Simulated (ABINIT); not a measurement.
# Cu (P-1) in ABINIT: single point with LDA

Aim: the single point of Cu with LDA.

Program: ABINIT 10.8.3 (patched build). These are calculated values, not measurements. Logs are shortened: lines on timing, memory, paths and dates and some standing lists are left out, and cuts for length are marked. The log counts tension as positive stress, the text compression.

## (1) Starting point

The typed cell holds 1 atom: a = 2.565 Å, b = 2.598 Å, c = 2.506 Å, α = 59.95°, β = 60.31°, γ = 59.68°.

## (2) Single point, LDA

run.abi

```
# Pseudopotentials
pp_dirpath "./"
pseudos "Cu.hgh"

# Structure
acell 2.5649003686 2.5984038594 2.50629067 Angstrom
rprim
    -0.0017254393     0.6972710488     0.7168054878
     0.7015487348    -0.0067298084     0.7125897013
     0.7113373686     0.7027928728     0.0090180961
ntypat 1
znucl 29
natom 1
typat 1
xred
     0.0000000000     0.0000000000     0.0000000000
chkprim 0
chksymtnons 0
tolsym 1.0e-6

# Plane-wave basis
ecut 15.0

# k points
kptopt 1
ngkpt 10 9 10
nshiftk 1
shiftk 0.0 0.0 0.0

# Exchange and correlation
ixc 7

# Bands and occupations
nband 5
occopt 3
tsmear 0.05 eV

# SCF cycle
nstep 100
tolvrs 1.0e-10

# Output
iomode 3
prtwf 0
prteig 0
prtebands 0
enunit 1
prtden 1
prtvha 1
prtvclmb 1
prtpot 1
prtelf 1
```

Potentials or basis: HGH LDA.

Command:

```bash
mpirun --bind-to none -np 4 abinit run.abi > log 2>&1
```

run.abo:

```text
.Version 10.8.3 of ABINIT
 Symmetries : space group P-1 (#  2); Bravais aP (primitive triclinic)
================================================================================
 Values of the parameters that define the memory need of the present run
     intxc =       0    ionmov =       0      iscf =       7    lmnmax =       6
     lnmax =       6     mgfft =      18  mpssoang =       3    mqgrid =    3001
     natom =       1  nloc_mem =       1    nspden =       1   nspinor =       1
    nsppol =       1      nsym =       2    n1xccc =       0    ntypat =       1
    occopt =       3   xclevel =       1
       mpw =         229          nfft =        5832          nkpt =         452
================================================================================
================================================================================

--------------------------------------------------------------------------------
------------- Echo of variables that govern the present computation ------------
--------------------------------------------------------------------------------
 -outvars: echo values of preprocessed input variables --------
            acell      4.8469592369E+00  4.9102716588E+00  4.7362029582E+00 Bohr
              amu      6.35460000E+01
          chkprim           0
      chksymtnons           0
             ecut      1.50000000E+01 Hartree
           enunit           1
                       outvar_i_n : Printing only first  50 k-points.
              ixc           7
                       outvar_i_n : Printing only first  50 k-points.
         kptrlatt       10    0    0      0    9    0      0    0   10
          kptrlen      4.41924449E+01
            natom           1
            nband           5
            ngfft          18      18      18
             nkpt         452
            nstep         100
             nsym           2
           ntypat           1
                       prtocc : prtvol=0, do not print more k-points.
           occopt           3
        prtebands           0
           prteig           0
           prtelf           1
           prtpot           1
         prtvclmb           1
           prtvha           1
            prtwf           0
            rprim     -1.7254393000E-03  6.9727104880E-01  7.1680548780E-01
                       7.0154873480E-01 -6.7298084000E-03  7.1258970130E-01
                       7.1133736860E-01  7.0279287280E-01  9.0180961000E-03
          spgroup           2
           tolsym      1.00000000E-06
           tolvrs      1.00000000E-10
           tsmear      1.83746611E-03 Hartree
            typat      1
                       outvars : Printing only first  50 k-points.
            znucl       29.00000

================================================================================

 chkinp: Checking input parameters for consistency.

================================================================================
== DATASET  1 ==================================================================

--- !DatasetInfo
[... 81 lines left out ...]
lattice_volume:   7.9664668E+01
convergence: {deltae: -4.807E-14, res2:  1.732E-12, residm:  1.526E-05, diffor: null, }
etotal    :  -5.10482023E-01
entropy   :   0.00000000E+00
fermie    :  -1.58140415E-01
cartesian_stress_tensor: # hartree/bohr^3
- [  2.58094326E-03,  -2.07363546E-05,   7.66405133E-05, ]
- [ -2.07363546E-05,   2.54185019E-03,  -1.46721677E-05, ]
- [  7.66405133E-05,  -1.46721677E-05,   2.58630673E-03, ]
pressure_GPa:  -7.5603E+01
xred      :
- [  0.0000E+00,   0.0000E+00,   0.0000E+00, Cu]
cartesian_forces: # hartree/bohr
- [ -0.00000000E+00,  -0.00000000E+00,  -0.00000000E+00, ]
force_length_stats: {min:   0.00000000E+00, max:   0.00000000E+00, mean:   0.00000000E+00, }
...

 Integrated electronic density in atomic spheres:
 ------------------------------------------------
 Atom  Sphere_radius  Integrated_density
    1        2.00000          0.33686193
================================================================================

 ----iterations are completed or convergence reached----

 Mean square residual over all n,k,spin=   78.148E-10; max=  15.264E-06
 reduced coordinates (array xred) for    1 atoms
       0.000000000000      0.000000000000      0.000000000000
 rms dE/dt=  0.0000E+00; max dE/dt=  0.0000E+00; dE/dt below (all hartree)
    1       0.000000000000      0.000000000000      0.000000000000

 cartesian coordinates (angstrom) at end:
    1      0.00000000000000     0.00000000000000     0.00000000000000

 cartesian forces (hartree/bohr) at end:
    1     -0.00000000000000    -0.00000000000000    -0.00000000000000
 frms,max,avg= 0.0000000E+00 0.0000000E+00   0.000E+00  0.000E+00  0.000E+00 h/b

 cartesian forces (eV/Angstrom) at end:
    1     -0.00000000000000    -0.00000000000000    -0.00000000000000
 frms,max,avg= 0.0000000E+00 0.0000000E+00   0.000E+00  0.000E+00  0.000E+00 e/A
 length scales=  4.846959236894  4.910271658768  4.736202958218 bohr
              =  2.564900368600  2.598403859400  2.506290670000 angstroms
 Fermi (or HOMO) energy (eV) =  -4.30322   Average Vxc (eV)=  -7.36112
 Eigenvalues (   eV  ) for nkpt= 452  k points:
 kpt#   1, nband=  5, wtk=  0.00111, kpt=  0.0000  0.0000  0.0000 (reduced coord)
 -10.87121   25.07965   25.67088   26.67322   26.74990
 prteigrs : prtvol=0 or 1, do not print more k-points.

--- !EnergyTerms
iteration_state     : {dtset: 1, }
comment             : Components of total free energy in Hartree
kinetic             :  2.04625148581529E-01
hartree             :  1.81324381744982E-03
xc                  : -2.14170910463070E-01
Ewald energy        : -3.35586129451591E-01
psp_core            :  2.65320070706554E-02
local_psp           :  3.43095406610503E-02
non_local_psp       : -2.27935635469813E-01
internal            : -5.10412735253789E-01
'-kT*entropy'       : -6.92873376412568E-05
total_energy        : -5.10482022591430E-01
total_energy_eV     : -1.38909234883650E+01
band_energy         : -2.64115633770925E-01
...

 Cartesian components of stress tensor (hartree/bohr^3)
  sigma(1 1)=  2.58094326E-03  sigma(3 2)= -1.46721677E-05
  sigma(2 2)=  2.54185019E-03  sigma(3 1)=  7.66405133E-05
  sigma(3 3)=  2.58630673E-03  sigma(2 1)= -2.07363546E-05

-Cartesian components of stress tensor (GPa)         [Pressure= -7.5603E+01 GPa]
- sigma(1 1)=  7.59339724E+01  sigma(3 2)= -4.31670076E-01
- sigma(2 2)=  7.47838146E+01  sigma(3 1)=  2.25484175E+00
- sigma(3 3)=  7.60917710E+01  sigma(2 1)= -6.10084615E-01

== END DATASET(S) ==============================================================
================================================================================

 -outvars: echo values of variables after computation  --------
            acell      4.8469592369E+00  4.9102716588E+00  4.7362029582E+00 Bohr
           etotal     -5.1048202259E-01
            fcart     -0.0000000000E+00 -0.0000000000E+00 -0.0000000000E+00
            rprim     -1.7254393000E-03  6.9727104880E-01  7.1680548780E-01
                       7.0154873480E-01 -6.7298084000E-03  7.1258970130E-01
                       7.1133736860E-01  7.0279287280E-01  9.0180961000E-03
           strten      2.5809432638E-03  2.5418501944E-03  2.5863067283E-03
                      -1.4672167673E-05  7.6640513259E-05 -2.0736354578E-05
 Calculation completed.
```

Wall time 2.1 s (4 MPI ranks of Arm Neoverse V2, shared host); peak memory 0.24 GiB.

What came out:

| Quantity | Value |
| --- | --- |
| Free energy | -13.8909 eV |
| Pressure | -75.6 GPa |
| Band gap on the k mesh | none (metal or under the smearing width) |
| Valence electrons inside the program's atomic spheres | Cu 0.34 (radii [1.0584] Å) |

Levels at points of the mesh, in eV from the Fermi level:
```tsv
k point	band 1	band 2	band 3	band 4
(0.00, 0.00, 0.00)	-6.57	29.38	29.97	30.98
(0.50, 0.00, 0.00)	1.26	2.93	26.72	27.82
(0.00, 0.00, 0.50)	1.65	3.43	26.58	27.38
(0.50, 0.00, 0.50)	5.23	6.97	16.59	18.83
```

Caveat: the pressure on the cell as given is tens of GPa; HGH potentials are hard and often keep d shells in the core, so these values are rough.
